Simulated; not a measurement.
# ZrO2 (Pca2_1): band structure with BLYP

Aim: the band structure of ZrO2 with BLYP.

Program: an electronic-structure code. These are calculated values, not measurements. Logs are shortened: lines on timing, memory, paths and dates and some standing lists are left out, and cuts for length are marked.

### 1 The structure

The structure is orthorhombic, space group Pca2_1 (No. 29). Conventional cell: a = 5.260 Å, b = 5.068 Å, c = 5.077 Å, α = 90.00°, β = 90.00°, γ = 90.00°. Zr (site symmetry 1) is surrounded by 7 O at 2.05 to 2.26 Å. O (site symmetry 1) has 4 Zr at 2.11 to 2.26 Å as nearest neighbours. O (site symmetry 1) is surrounded by 3 Zr at 2.05 to 2.15 Å.

Measurements of this composition are mostly on another form, of space group No. 14.

### 2 Band structure, BLYP

The input, input.yaml:

```yaml
crystal:
  lattice:
    - [5.26, 0.0, 0.0]
    - [0.0, 5.068, 0.0]
    - [0.0, 0.0, 5.077]
  atoms:
    - { symbol: Zr, position: [0.53, 0.733, 0.25] }
    - { symbol: Zr, position: [0.47, 0.267, 0.75] }
    - { symbol: Zr, position: [0.03, 0.267, 0.25] }
    - { symbol: Zr, position: [0.97, 0.733, 0.75] }
    - { symbol: O, position: [0.729, 0.463, 0.5] }
    - { symbol: O, position: [0.271, 0.537, 0.0] }
    - { symbol: O, position: [0.229, 0.537, 0.5] }
    - { symbol: O, position: [0.771, 0.463, 0.0] }
    - { symbol: O, position: [0.861, 0.932, 0.394] }
    - { symbol: O, position: [0.139, 0.068, 0.894] }
    - { symbol: O, position: [0.361, 0.068, 0.394] }
    - { symbol: O, position: [0.639, 0.932, 0.894] }
hamiltonian:
  xc: blyp
  pseudopotentials: { kind: paw }
kpoints:
  mp_grid: { grid: [5, 5, 5] }
  band_path:
    path:
      - [[0.0, 0.0, 0.0], [0.0, 0.5, 0.0], [0.0, 0.5, 0.5], [0.0, 0.0, 0.5], [0.0, 0.0, 0.0], [0.5, 0.0, 0.0], [0.5, 0.5, 0.0], [0.5, 0.5, 0.5], [0.5, 0.0, 0.5], [0.5, 0.0, 0.0]]
      - [[0.0, 0.0, 0.5], [0.5, 0.0, 0.5]]
      - [[0.5, 0.5, 0.0], [0.0, 0.5, 0.0]]
      - [[0.0, 0.5, 0.5], [0.5, 0.5, 0.5]]
    npoints: 10
scf:
  occupations: { method: fermi_dirac, width: 0.05 }
  n_extra_bands: 30
output:
  forces: true
  stress: true
  eigenvalues: true
  fatbands: false
```

Potentials or basis: built-in PAW.

Run with:

```sh
dft run input.yaml --threads 4 --pin off --max-ram 11264MiB --backend cpu --events-out ev --progress --plain --runs-dir out
```

Log:

```text
Warning: RAYON_NUM_THREADS=4 ignored (pool sized by the plan → 4); use --threads N
scf.n_extra_bands = 30 over 48 filled bands (N_el = 96.0): the run solves 78 bands
Engine: dft, aarch64-unknown-linux-gnu
Pseudopotentials: kind: paw
Pseudopotential: Zr, paw, valence charge 12, recommended cutoff 420 eV (normal), Zr.paw
Pseudopotential: O, paw, valence charge 6, recommended cutoff 420 eV (normal), O.paw
Functional definition: BLYP
  parameter beta = 0.0042
  parameter a = 0.04918
  parameter b = 0.132
  parameter c = 0.2533
  parameter d = 0.349
  exchange = b88_x(beta = beta)
  correlation = lyp_c(a = a, b = b, c = c, d = d)
Crystal: 12 atoms, lattice volume = 135.341 Å³
Basis set: ecut = 420 eV, 2629 PW (Γ), exchange–correlation on 72×72×72 points (8 copies of the dense FFT grid, shifted against one another)
Bands: 78, of which v1, the nominal top of the filled ones, is band 48 counted from 1 (47 counted from 0)
Symmetry: 4 space group operations
Space group: Pca21 (ITA 29), of the structure as read, at distance tolerance 5.1e-5 Å
k-points: 27 of 125 (time reversal used)
Non-local potential: Zr, projectors of the file, l = 0: 3, l = 1: 2, l = 2: 2, l = 3: 2
Non-local potential: O, projectors of the file, l = 0: 2, l = 1: 2, l = 2: 1
PAW form: soft (Blöchl's): semilocal exchange-correlation on the pseudo side does not see the compensation charge
PAW frozen core: Zr, regenerated for the run's functional, and the local potential with it (the file was generated under x = pbe(κ = 0.804, μ = 0.2195149727645171), c = pbe(β = 0.06672455060314922))
PAW frozen core: O, regenerated for the run's functional, and the local potential with it (the file was generated under x = pbe(κ = 0.804, μ = 0.2195149727645171), c = pbe(β = 0.06672455060314922))
PAW one-centre angular grid: Zr, 590 points (default); XC on 64 Gauss nodes
PAW one-centre angular grid: O, 110 points (default); XC on 64 Gauss nodes
Initial density: superposition of atomic densities (neutral atoms: chi_scale 0, normalization atom), corrected by the library's trained network
Initial wavefunctions: pseudopotential atomic-orbital guess
Functional: x = b88, c = lyp
SCF iter   1: F=—  HF=-21363.391348 eV  |F-HF|=—  |Δ(HF+E_count)|=         —  Δρ=2.39e-2  dr2=5.64e-1  ethr=1.77e-3  ⟨swp⟩=5.0  Hψ=8404  notcnv=0  defer=281
preconditioner: auto → Resta (q_TF=auto, 2.577 Å⁻¹)  ε∞=3.2  [insulator: Δε(μ)=4.240 eV  Ē_g=20.261 eV  σ=0.050 eV  W_gap=1.00  n_scr=32 (ndim 8)  ℏωp=29.9 eV  f_vac=0.004  D(μ)=0.00/eV (n_scr^D=0)  ε∞_Penn≈3.2]
SCF iter   2: F=—  HF=-21363.262962 eV  |F-HF|=—  |Δ(HF+E_count)|=   1.28e-1  Δρ=8.16e-3  dr2=8.24e-2  ethr=5.87e-4  ⟨swp⟩=2.0  Hψ=2600  notcnv=0  defer=635
SCF iter   3: F=—  HF=-21363.244203 eV  |F-HF|=—  |Δ(HF+E_count)|=   1.88e-2  Δρ=1.35e-3  dr2=2.69e-3  ethr=8.59e-5  ⟨swp⟩=2.0  Hψ=2454  notcnv=0  defer=635
SCF iter   4: F=—  HF=-21363.243659 eV  |F-HF|=—  |Δ(HF+E_count)|=   5.44e-4  Δρ=1.57e-4  dr2=1.78e-5  ethr=2.80e-6  ⟨swp⟩=2.0  Hψ=2116  notcnv=0  defer=635
SCF iter   5: F=—  HF=-21363.243889 eV  |F-HF|=—  |Δ(HF+E_count)|=   2.30e-4  Δρ=4.11e-5  dr2=1.99e-6  ethr=1.86e-8  ⟨swp⟩=2.0  Hψ=2675  notcnv=0  defer=635
SCF iter   6: F=-21363.243889 eV  HF=-21363.243889 eV  |F-HF|=1.64e-9  |Δ(HF+E_count)|=   4.03e-7  Δρ=8.26e-6  dr2=7.38e-8  ethr=1.04e-10  ⟨swp⟩=9.4  Hψ=11798  notcnv=0
SCF 1 converged in 6 iterations: F = -21363.243889 eV  dr2 = 7.38e-8
NSCF: frozen V_eff on 124 k-points
SCF converged after 6 iterations
Free energy (F): -21363.243889 eV
Harris-Foulkes:  -21363.243889 eV  (|F-HF|=1.64e-9)
Internal energy: -21363.243889 eV  (E = F + TS)
E sigma→0 (E₀):  -21363.243889 eV
Fermi energy:    13.561349 eV
--- Per-component energies (eV) ---
  E_band       = -261.752550
  E_kinetic    = 2760.479421
  E_local      = -4757.026252  (includes V_loc(G=0)·N_el)
  E_nonlocal   = 693.527218
  E_hartree    = 1579.063419
  E_xc         = -1233.966454
  E_vxc        = -1510.339871  (∫ρ·V_xc dr)
  E_paw        = -13162.412666  (= ΣΔE_a)
  E_vpaw       = -606.546975  (= ΣTr[D̂ρ^β])
  E_aug_tail   = 0.020387  (compensation charges beyond the density's cutoff)
  E_ewald      = -7243.274588
  E_core_change = 0.345626  (= ΣΔE_core)
  E_smearing   = -0.000000  (= −TS)
  E_closure    = 0.000000  (closes the sum)
  Σ components = -21363.243889   (vs F -21363.243889, Δ=0.00e0)
--- Forces (eV/Å), atoms counted from 1 ---
  atom   1  Zr    -0.04133033     0.21778615     0.14162379
  atom   2  Zr     0.04133033    -0.21778615     0.14162379
  atom   3  Zr    -0.04133033    -0.21778615     0.14162379
  atom   4  Zr     0.04133033     0.21778615     0.14162379
  atom   5  O      0.10300024    -0.05792097    -0.10517040
  atom   6  O     -0.10300024     0.05792097    -0.10517040
  atom   7  O      0.10300024     0.05792097    -0.10517040
  atom   8  O     -0.10300024    -0.05792097    -0.10517040
  atom   9  O      0.19919766     0.14889604    -0.03646198
  atom  10  O     -0.19919766    -0.14889604    -0.03646198
  atom  11  O      0.19919766    -0.14889604    -0.03646198
  atom  12  O     -0.19919766     0.14889604    -0.03646198
  max |Σ_I F_I| component: 3.44e-5 eV/Å
--- Stress (GPa, compression-positive) ---
       13.446378       0.000000       0.000000
        0.000000      12.173294       0.000000
        0.000000       0.000000      13.216944
  P = ⅓ Tr σ = 12.9455 GPa (129.455 kbar)
--- Band table (eV; the first three rows and the last of 27) ---
  k-point 0: bands = ["-36.0692", "-36.0086", "-36.0074", "-36.0037", "-14.6328", "-14.6215", "-14.6086", "-14.1996", "-14.1290", "-14.1038", "-14.0885", "-14.0705", "-14.0498", "-13.9217", "-13.9072", "-13.8978", "-6.0517", "-4.9625", "-4.8271", "-4.8108", "-4.0374", "-4.0306", "-3.9973", "-3.8106", "6.4790", "6.5943", "6.7027", "7.0325", "7.2173", "7.2711", "8.6725", "8.6821", "8.7827", "8.8968", "9.1878", "9.2941", "9.6226", "9.6322", "9.7498", "10.0954", "10.2707", "10.4263", "10.5240", "10.7073", "10.8459", "11.3319", "11.4924", "11.6348", "16.0540", "16.1132", "16.2936", "16.5890", "16.6214", "16.8365", "17.0775", "17.3588", "17.5616", "17.9689", "18.0705", "18.1312", "18.3171", "18.3563", "18.9590", "19.4610", "19.6073", "20.2893", "20.9311", "20.9474", "21.0698", "24.2392", "25.0210", "25.0535", "25.1883", "25.5160", "25.8868", "26.4999", "26.5353", "26.6168"]
  k-point 1: bands = ["-36.0630", "-36.0099", "-36.0085", "-36.0075", "-14.5790", "-14.5774", "-14.5772", "-14.2520", "-14.1362", "-14.1193", "-14.1074", "-14.0718", "-14.0269", "-13.9584", "-13.9373", "-13.9223", "-5.8792", "-4.9391", "-4.8294", "-4.7825", "-4.1634", "-4.0293", "-4.0037", "-3.8830", "6.6037", "6.6580", "6.8812", "7.1229", "7.3083", "7.6551", "8.3898", "8.4874", "8.6768", "8.8629", "8.9585", "9.3876", "9.4390", "9.5610", "9.6569", "10.1296", "10.2809", "10.3769", "10.5638", "10.7488", "10.7513", "11.2868", "11.4379", "11.5430", "15.9107", "16.0560", "16.2495", "16.4864", "16.7893", "16.9373", "17.0701", "17.1178", "17.7576", "18.1317", "18.1654", "18.1917", "18.4062", "18.6269", "19.1442", "19.5012", "19.6625", "20.3610", "20.7984", "20.8388", "20.9431", "23.5973", "24.1631", "24.9806", "25.4270", "25.7780", "25.8368", "26.3997", "26.8506", "27.1882"]
  k-point 2: bands = ["-36.0466", "-36.0264", "-36.0082", "-36.0078", "-14.4905", "-14.4668", "-14.4479", "-14.3700", "-14.2436", "-14.1790", "-14.0976", "-14.0905", "-14.0084", "-13.9928", "-13.9754", "-13.9576", "-5.4384", "-4.9479", "-4.8876", "-4.8456", "-4.2496", "-4.0684", "-4.0259", "-4.0168", "6.7260", "6.9574", "7.3966", "7.4627", "7.7927", "7.9029", "7.9849", "8.0080", "8.1593", "8.8513", "8.9032", "9.0886", "9.3835", "9.6066", "9.7062", "9.7181", "9.7355", "10.2071", "10.6836", "10.7820", "11.1338", "11.2837", "11.3677", "11.4067", "15.7112", "15.8696", "16.1255", "16.2858", "17.0500", "17.0557", "17.0769", "17.1691", "18.0490", "18.1410", "18.2480", "18.2645", "18.5807", "18.7345", "19.5585", "19.7785", "20.2335", "20.5145", "20.5794", "20.6359", "20.6625", "21.9137", "24.2426", "24.5880", "25.8899", "25.9146", "25.9287", "26.1007", "27.3236", "27.7861"]
  k-point 26: bands = ["-36.0292", "-36.0233", "-36.0191", "-36.0169", "-14.5988", "-14.5813", "-14.5602", "-14.5292", "-14.0761", "-14.0510", "-14.0233", "-14.0065", "-13.9861", "-13.9727", "-13.9587", "-13.9477", "-5.2540", "-5.1453", "-5.0780", "-5.0528", "-4.0652", "-4.0069", "-3.9893", "-3.9121", "7.3176", "7.4991", "7.5534", "7.6017", "7.7055", "7.7708", "7.8800", "7.9895", "8.6891", "8.9162", "9.0675", "9.1314", "9.3833", "9.4961", "9.6534", "9.8797", "10.0393", "10.1416", "10.1683", "10.3639", "10.6282", "10.8383", "10.8821", "11.0466", "15.6042", "15.8441", "15.8675", "16.0933", "16.5906", "16.7299", "16.8447", "17.0225", "17.5094", "17.7775", "17.8653", "18.1712", "19.2043", "19.3898", "19.4274", "19.6726", "20.5010", "20.7255", "20.8111", "20.8793", "22.4100", "22.9721", "23.1104", "23.2097", "25.0570", "25.3636", "25.4870", "25.7546", "28.7708", "28.9440"]
```

Run time: 27 s. Hardware: 4 threads of Arm Neoverse V2, shared host; peak memory 0.95 GiB.

Results:

| Quantity | Value |
| --- | --- |
| Free energy | -21363.2439 eV |
| Pressure | 12.9 GPa |
| Largest force | 0.263 eV/Å |
| Band gap on the k mesh | 3.94 eV, indirect (least direct gap 4.12 eV) |
| Band gap along the path | 3.92 eV, indirect (least direct gap 4.04 eV) |

Forces in eV/Å, atoms in the order of the input:
```
Zr  -0.041  0.218  0.142
Zr   0.041 -0.218  0.142
Zr  -0.041 -0.218  0.142
Zr   0.041  0.218  0.142
O    0.103 -0.058 -0.105
O   -0.103  0.058 -0.105
O    0.103  0.058 -0.105
O   -0.103 -0.058 -0.105
O    0.199  0.149 -0.036
O   -0.199 -0.149 -0.036
O    0.199 -0.149 -0.036
O   -0.199  0.149 -0.036
```

Levels at the corners of the path, in eV from the valence-band top:
| point | band 45 | band 46 | band 47 | band 48 | band 49 | band 50 | band 51 | band 52 |
| --- | --- | --- | --- | --- | --- | --- | --- | --- |
| Γ | -0.79 | -0.30 | -0.14 | 0.00 | 4.42 | 4.48 | 4.66 | 4.95 |
| X | -0.75 | -0.43 | -0.18 | -0.13 | 3.92 | 4.35 | 4.47 | 4.95 |
| S | -0.95 | -0.95 | -0.38 | -0.38 | 4.02 | 4.02 | 4.32 | 4.32 |
| Y | -0.39 | -0.39 | -0.26 | -0.26 | 4.10 | 4.10 | 4.56 | 4.56 |
| Γ | -0.79 | -0.30 | -0.14 | 0.00 | 4.42 | 4.48 | 4.66 | 4.95 |
| Z | -0.67 | -0.67 | -0.44 | -0.44 | 4.59 | 4.59 | 4.95 | 4.95 |
| U | -0.75 | -0.75 | -0.49 | -0.49 | 4.27 | 4.27 | 4.50 | 4.50 |
| R | -0.83 | -0.83 | -0.83 | -0.83 | 4.13 | 4.13 | 4.13 | 4.13 |
| T | -0.71 | -0.71 | -0.71 | -0.71 | 4.55 | 4.55 | 4.55 | 4.55 |
| Z | -0.67 | -0.67 | -0.44 | -0.44 | 4.59 | 4.59 | 4.95 | 4.95 |
| Y | -0.39 | -0.39 | -0.26 | -0.26 | 4.10 | 4.10 | 4.56 | 4.56 |
| T | -0.71 | -0.71 | -0.71 | -0.71 | 4.55 | 4.55 | 4.55 | 4.55 |
| U | -0.75 | -0.75 | -0.49 | -0.49 | 4.27 | 4.27 | 4.50 | 4.50 |
| X | -0.75 | -0.43 | -0.18 | -0.13 | 3.92 | 4.35 | 4.47 | 4.95 |
| S | -0.95 | -0.95 | -0.38 | -0.38 | 4.02 | 4.02 | 4.32 | 4.32 |
| R | -0.83 | -0.83 | -0.83 | -0.83 | 4.13 | 4.13 | 4.13 | 4.13 |

Caveat: the pressure holds a Pulay correction of +0.8 GPa for the finite cutoff; the PAW data sets come from PBE, with cores solved anew for the run's functional, which leaves a small shift of forces and pressure.
